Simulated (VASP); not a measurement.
# YSb in VASP: relaxing the cell with several functionals, part 2 of 2

VASP 6.6.1, plane waves, PAW. Earlier steps stand in the parts before.

## Step 4: Relaxation with LDA

The input, INCAR:

```
ENCUT = 600.000000
SIGMA = 0.020000
EDIFF = 1.00e-07
EDIFFG = -5.00e-03
GGA = CA
PREC = Accurate
IBRION = 2
ISIF = 3
ISMEAR = -1
NBANDS = 15
NELM = 120
NSW = 40
LASPH = .TRUE.
LCHARG = .FALSE.
LWAVE = .FALSE.
LREAL = .FALSE.
```

The input, KPOINTS:

```
KPOINTS created by Atomic Simulation Environment
0
Gamma
6 6 6
0 0 0
```

The input, POSCAR:

```
Y  Sb
 1.0000000000000000
     0.0000000000000000    3.1049348274999997    3.1049348274999997
     3.1049348274999997   -0.0000000000000000    3.1049348274999997
     3.1049348274999997    3.1049348274999997   -0.0000000000000000
 Y   Sb
   1   1
Cartesian
 -0.0000000000000000  0.0000000000000000  0.0000000000000000
  3.1049348274999993  3.1049348274999993  3.1049348274999993
```

The run uses the recommended LDA PAW datasets (16 valence electrons a neutral cell).

OSZICAR:

```text
N       E                     dE             d eps       ncg     rms          rms(c)
DAV:   1     0.535888840747E+02    0.53589E+02   -0.76185E+03   480   0.107E+03
DAV:   2    -0.118788676301E+02   -0.65468E+02   -0.61705E+02   641   0.203E+02
DAV:   3    -0.149191711617E+02   -0.30403E+01   -0.29984E+01   653   0.340E+01
DAV:   4    -0.150561677727E+02   -0.13700E+00   -0.13688E+00   643   0.648E+00
DAV:   5    -0.150591760093E+02   -0.30082E-02   -0.30081E-02   659   0.831E-01    0.246E+01
DAV:   6    -0.142568758785E+02    0.80230E+00   -0.94223E-01   550   0.551E+00    0.182E+01
DAV:   7    -0.142007886755E+02    0.56087E-01   -0.59010E-01   632   0.440E+00    0.386E+00
DAV:   8    -0.141738294345E+02    0.26959E-01   -0.21323E-01   515   0.281E+00    0.875E-01
DAV:   9    -0.141678132950E+02    0.60161E-02   -0.13019E-02   529   0.768E-01    0.283E-01
DAV:  10    -0.141664426982E+02    0.13706E-02   -0.33714E-03   571   0.326E-01    0.358E-01
DAV:  11    -0.141664565320E+02   -0.13834E-04   -0.79415E-04   665   0.170E-01    0.201E-01
DAV:  12    -0.141663892845E+02    0.67247E-04   -0.17241E-04   516   0.793E-02    0.957E-02
DAV:  13    -0.141663865385E+02    0.27461E-05   -0.29334E-05   642   0.329E-02    0.257E-02
DAV:  14    -0.141663863454E+02    0.19304E-06   -0.14291E-06   586   0.730E-03    0.648E-03
DAV:  15    -0.141663858116E+02    0.53380E-06   -0.20218E-06   582   0.789E-03    0.568E-03
DAV:  16    -0.141663857832E+02    0.28481E-07   -0.14686E-07   449   0.282E-03
   1 F= -.14166386E+02 E0= -.14165801E+02  d E =-.141664E+02
       N       E                     dE             d eps       ncg     rms          rms(c)
DAV:   1    -0.153035932033E+02   -0.11372E+01   -0.21417E+01   647   0.303E+01    0.783E+00
DAV:   2    -0.144395862611E+02    0.86401E+00   -0.19251E+00   559   0.105E+01    0.418E+00
DAV:   3    -0.141614258283E+02    0.27816E+00   -0.12871E+00   761   0.608E+00    0.371E+00
DAV:   4    -0.141976260622E+02   -0.36200E-01   -0.64154E-02   557   0.209E+00    0.976E-01
DAV:   5    -0.141978057917E+02   -0.17973E-03   -0.58979E-02   771   0.111E+00    0.345E-01
DAV:   6    -0.142005978994E+02   -0.27921E-02   -0.56312E-03   813   0.443E-01    0.167E-01
DAV:   7    -0.142005456346E+02    0.52265E-04   -0.47914E-04   553   0.149E-01    0.101E-01
DAV:   8    -0.142006110411E+02   -0.65406E-04   -0.18544E-04   522   0.121E-01    0.273E-02
DAV:   9    -0.142006084599E+02    0.25812E-05   -0.13532E-05   515   0.352E-02    0.108E-02
DAV:  10    -0.142006086022E+02   -0.14233E-06   -0.36276E-07   664   0.465E-03    0.893E-03
DAV:  11    -0.142006094047E+02   -0.80250E-06   -0.65599E-07   724   0.644E-03    0.359E-03
DAV:  12    -0.142006094450E+02   -0.40331E-07   -0.45793E-07   560   0.388E-03
   2 F= -.14200609E+02 E0= -.14199837E+02  d E =-.342237E-01
       N       E                     dE             d eps       ncg     rms          rms(c)
DAV:   1    -0.143728509315E+02   -0.17224E+00   -0.27838E+00   702   0.112E+01    0.295E+00
DAV:   2    -0.142585027557E+02    0.11435E+00   -0.35335E-01   671   0.424E+00    0.174E+00
DAV:   3    -0.142159632453E+02    0.42540E-01   -0.16686E-01   823   0.225E+00    0.150E+00
DAV:   4    -0.142227518865E+02   -0.67886E-02   -0.88016E-03   501   0.747E-01    0.533E-01
DAV:   5    -0.142232402722E+02   -0.48839E-03   -0.13780E-02   748   0.507E-01    0.109E-01
DAV:   6    -0.142234364152E+02   -0.19614E-03   -0.57195E-04   522   0.150E-01    0.590E-02
DAV:   7    -0.142234486678E+02   -0.12253E-04   -0.35002E-05   708   0.302E-02    0.522E-02
DAV:   8    -0.142234706406E+02   -0.21973E-04   -0.30825E-05   515   0.520E-02    0.211E-02
DAV:   9    -0.142234706547E+02   -0.14073E-07   -0.15085E-06   671   0.838E-03    0.797E-03
DAV:  10    -0.142234704986E+02    0.15615E-06   -0.34891E-07   727   0.453E-03    0.315E-03
DAV:  11    -0.142234705104E+02   -0.11859E-07   -0.15183E-07   455   0.206E-03
   3 F= -.14223471E+02 E0= -.14222577E+02  d E =-.570847E-01
       N       E                     dE             d eps       ncg     rms          rms(c)
DAV:   1    -0.142236351197E+02   -0.16462E-03   -0.31825E-03   703   0.374E-01    0.987E-02
DAV:   2    -0.142235040016E+02    0.13112E-03   -0.36734E-04   617   0.138E-01    0.563E-02
DAV:   3    -0.142234571824E+02    0.46819E-04   -0.18785E-04   825   0.736E-02    0.481E-02
DAV:   4    -0.142234639196E+02   -0.67373E-05   -0.76879E-06   515   0.229E-02    0.163E-02
DAV:   5    -0.142234642560E+02   -0.33636E-06   -0.13437E-05   763   0.156E-02    0.385E-03
DAV:   6    -0.142234645409E+02   -0.28492E-06   -0.62648E-07   572   0.505E-03    0.178E-03
DAV:   7    -0.142234645516E+02   -0.10688E-07   -0.59595E-08   441   0.137E-03
   4 F= -.14223465E+02 E0= -.14222582E+02  d E =-.570788E-01
       N       E                     dE             d eps       ncg     rms          rms(c)
DAV:   1    -0.142236580676E+02   -0.19353E-03   -0.35616E-03   703   0.396E-01    0.104E-01
DAV:   2    -0.142235128170E+02    0.14525E-03   -0.41294E-04   617   0.146E-01    0.598E-02
DAV:   3    -0.142234609003E+02    0.51917E-04   -0.20992E-04   825   0.777E-02    0.510E-02
DAV:   4    -0.142234685200E+02   -0.76197E-05   -0.86087E-06   515   0.242E-02    0.176E-02
DAV:   5    -0.142234689572E+02   -0.43719E-06   -0.15255E-05   771   0.166E-02    0.403E-03
DAV:   6    -0.142234692659E+02   -0.30873E-06   -0.66948E-07   564   0.526E-03    0.184E-03
DAV:   7    -0.142234692776E+02   -0.11698E-07   -0.65302E-08   456   0.141E-03
   5 F= -.14223469E+02 E0= -.14222575E+02  d E =-.472604E-05
       N       E                     dE             d eps       ncg     rms          rms(c)
DAV:   1    -0.142235083799E+02   -0.39114E-04   -0.64325E-04   711   0.168E-01    0.441E-02
DAV:   2    -0.142234818343E+02    0.26546E-04   -0.73350E-05   617   0.615E-02    0.255E-02
DAV:   3    -0.142234725626E+02    0.92717E-05   -0.38762E-05   817   0.331E-02    0.217E-02
DAV:   4    -0.142234739548E+02   -0.13922E-05   -0.16475E-06   515   0.104E-02    0.746E-03
DAV:   5    -0.142234740448E+02   -0.89962E-07   -0.27544E-06   771   0.702E-03    0.170E-03
DAV:   6    -0.142234741012E+02   -0.56398E-07   -0.11906E-07   461   0.224E-03
   6 F= -.14223474E+02 E0= -.14222585E+02  d E =-.954958E-05
```

Parts of OUTCAR:

```text
k-points           NKPTS =     16   k-points in BZ     NKDIM =     16   number of bands    NBANDS=     15

   NELECT =      16.0000    total number of electrons

   dimension x,y,z NGX =    36 NGY =   36 NGZ =   36
   dimension x,y,z NGXF=    72 NGYF=   72 NGZF=   72

  energy-cutoff  :      600.00
  volume of cell :       55.72
      direct lattice vectors                 reciprocal lattice vectors
     0.000000000  3.031488721  3.031488721    -0.164935464  0.164935464  0.164935464
     3.031488721  0.000000000  3.031488721     0.164935464 -0.164935464  0.164935464
     3.031488721  3.031488721  0.000000000     0.164935464  0.164935464 -0.164935464

 k-points in reciprocal lattice and weights: KPOINTS created by Atomic Simulation Env
   0.00000000  0.00000000  0.00000000       0.005
   0.16666667  0.00000000  0.00000000       0.037
   0.33333333  0.00000000  0.00000000       0.037
   0.50000000  0.00000000  0.00000000       0.019
   0.16666667  0.16666667  0.00000000       0.028
   0.33333333  0.16666667  0.00000000       0.111
   0.50000000  0.16666667  0.00000000       0.111
  -0.33333333  0.16666667  0.00000000       0.111
[... 8 more k-points ...]

 E-fermi :   5.2511

 k-point     1 :       0.0000    0.0000    0.0000
  band No.  band energies     occupation
      1     -36.9351      2.00000
      2     -17.0445      2.00000
      3     -17.0445      2.00000
      4     -17.0445      2.00000
      5      -4.6223      2.00000
      6       6.3340      0.00000
      7       6.3340      0.00000
      8       6.3340      0.00000
      9       6.5206      0.00000
     10       6.5206      0.00000
     11       6.5206      0.00000
     12       7.2413      0.00000
     13       7.2413      0.00000
     14       9.8594      0.00000
     15      12.0705      0.00000

 k-point     2 :       0.1667    0.0000    0.0000
  band No.  band energies     occupation
      1     -36.9333      2.00000
      2     -17.0799      2.00000
      3     -17.0457      2.00000
      4     -17.0457      2.00000
      5      -4.3066      2.00000
      6       4.2438      2.00000
      7       4.9887      2.00000
      8       4.9887      2.00000
      9       6.9442      0.00000
     10       6.9442      0.00000
     11       7.1763      0.00000
     12       8.9589      0.00000
     13       8.9589      0.00000
     14      11.3684      0.00000
     15      12.8621      0.00000

 k-point     3 :       0.3333    0.0000    0.0000
  band No.  band energies     occupation
      1     -36.9296      2.00000
      2     -17.1492      2.00000
      3     -17.0480      2.00000
      4     -17.0480      2.00000
      5      -3.5224      2.00000
      6       2.0933      2.00000
      7       3.9495      2.00000
      8       3.9495      2.00000
      9       7.6685      0.00000
     10       7.7950      0.00000
     11       7.7950      0.00000
     12      10.8109      0.00000
     13      11.1787      0.00000
     14      11.1787      0.00000
     15      13.4905      0.00000

 k-point     4 :       0.5000    0.0000    0.0000
  band No.  band energies     occupation
      1     -36.9278      2.00000
      2     -17.1832      2.00000
      3     -17.0492      2.00000
      4     -17.0492      2.00000
      5      -2.9751      2.00000
      6       1.0901      2.00000
      7       3.5920      2.00000
      8       3.5920      2.00000
      9       8.4531      0.00000
     10       8.4531      0.00000
     11       8.7456      0.00000
     12       8.9967      0.00000
     13      11.7998      0.00000
     14      11.7998      0.00000
     15      13.0532      0.00000

[... the tables of k-points 5 to 16 left out ...]

  Total        0.0010227      0.0010227      0.0010227      0.0000000      0.0000000      0.0000000
  in kB        0.0294085      0.0294085      0.0294085      0.0000000      0.0000000      0.0000000
  external PRESSURE =       0.0294085 kB  Pullay stress =       0.0000000 kB

 POSITION                                       TOTAL-FORCE (eV/Angst)
 -----------------------------------------------------------------------------------
      3.03149      3.03149      0.00000         0.000000     -0.000000     -0.000000
      3.03149      3.03149      3.03149         0.000000      0.000000      0.000000
 -----------------------------------------------------------------------------------
    total drift:                                0.000000      0.000000      0.000000

  FREE ENERGIE OF THE ION-ELECTRON SYSTEM (eV)
  ---------------------------------------------------
  free  energy   TOTEN  =       -14.2234741012 eV

  energy  without entropy=      -14.2216953885  energy(sigma->0) =      -14.22258474
```

CONTCAR

```
Y  Sb
   1.00000000000000
     0.0000000000000000    3.0314887211351951    3.0314887211351951
     3.0314887211351951    0.0000000000000000    3.0314887211351951
     3.0314887211351951    3.0314887211351951    0.0000000000000000
  Y               Sb
     1     1
Direct
     0.0000000000000000    0.0000000000000000    1.0000000000000000
     0.5000000000000000    0.5000000000000000    0.5000000000000000

  0.00000000E+00  0.00000000E+00  0.00000000E+00
  0.00000000E+00  0.00000000E+00  0.00000000E+00
```

```
                       before   after   change
                a (Å)   6.210   6.063  -2.37 %
     volume (Å³/atom)  29.933  27.859  -6.93 %
shortest distance (Å)   3.105   3.031  -2.37 %
          space group   Fm-3m   Fm-3m     same
```

## Step 5: What came out

What follows sums up all 2 parts.

| level | a (Å) | volume (Å³/atom) | space group | unnamed code: volume (Å³/atom) |
| --- | --- | --- | --- | --- |
| r2SCAN | 6.213 | 29.982 | Fm-3m | 29.933 |
| PBEsol | 6.119 | 28.645 | Fm-3m | 28.622 |
| LDA | 6.063 | 27.859 | Fm-3m | 27.802 |

**Reading.** The r2SCAN run changed the volume by +0.2 % from its own start of 29.93 Å³/atom. LDA gives the smallest cell and r2SCAN the largest, 7.6 % apart in volume. A measured a is 6.1628 Å (powder; “Magnetoresistance and Shubnikov-de Hass oscillation in YSb”, 2016, arxiv:1604.05912); the misses are r2SCAN +0.8 %, PBEsol -0.7 %, LDA -1.6 %. 2 values of this kind are on record (6.1628 to 6.163 Å); this one was drawn at random. The two programs differ by at most 0.20 % in volume, much less than the spread of the functionals. Each program uses its own PAW datasets and cutoff. VASP's cell holds 16 valence electrons and the unnamed code's 26. LDA means the Perdew–Zunger form in VASP and the Perdew–Wang form in the unnamed code.
